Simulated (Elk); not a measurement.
**Which element?**

Cell vectors (Å):

```
0.0000 2.1840 2.1840
2.1840 0.0000 2.1840
2.1840 2.1840 0.0000
```

| atom | a | b | c |
| --- | --- | --- | --- |
| X | 0.0000 | 0.0000 | 0.0000 |
| N | 0.2500 | 0.2500 | 0.2500 |

Theory: PBEsol, all-electron APW+lo in Elk 11.2.3 with local patches, scalar-relativistic. k mesh 10×10×10, Fermi-Dirac smearing of 0.027 eV, RKmax 7.5, momentum cutoff 8 bohr⁻¹.

Directional Compton profiles J(p) of the electrons in bands (cores left out) of a crystal in the impulse approximation, Kohn-Sham momentum density, no correlation correction, a cell; Cartesian axes as in the cell vectors.

```json
{
  "Directions": "100, 110, 111"
}
```

```
momentum (bohr⁻¹)  profile first (bohr)
                0                 4.989
             0.25                 4.934
              0.5                 4.487
             0.75                 3.568
                1                 2.493
             1.25                 1.722
              1.5                 1.315
             1.75                 1.066
                2                 0.887
             2.25                 0.747
              2.5                 0.628
             2.75                 0.528
                3                 0.443
             3.25                  0.37
              3.5                 0.308
             3.75                 0.256
                4                 0.212
```

All X atoms are one element. Which one was computed?

Al; the crystal is AlN (F-43m, a database entry that needn't be its stable phase).

Keep in mind: this zinc-blende form is metastable at ambient conditions; this read-out of Elk was held against a second program or published values on a few crystals only; momentum cutoff trims the tails of tight shells.

Run time: the Elk run behind this (2 atoms in its input, one SCF iteration) took 44 s of wall time on one thread of Arm Neoverse V1. Launch command: `OMP_NUM_THREADS=1 elk`. The host was shared with other jobs.
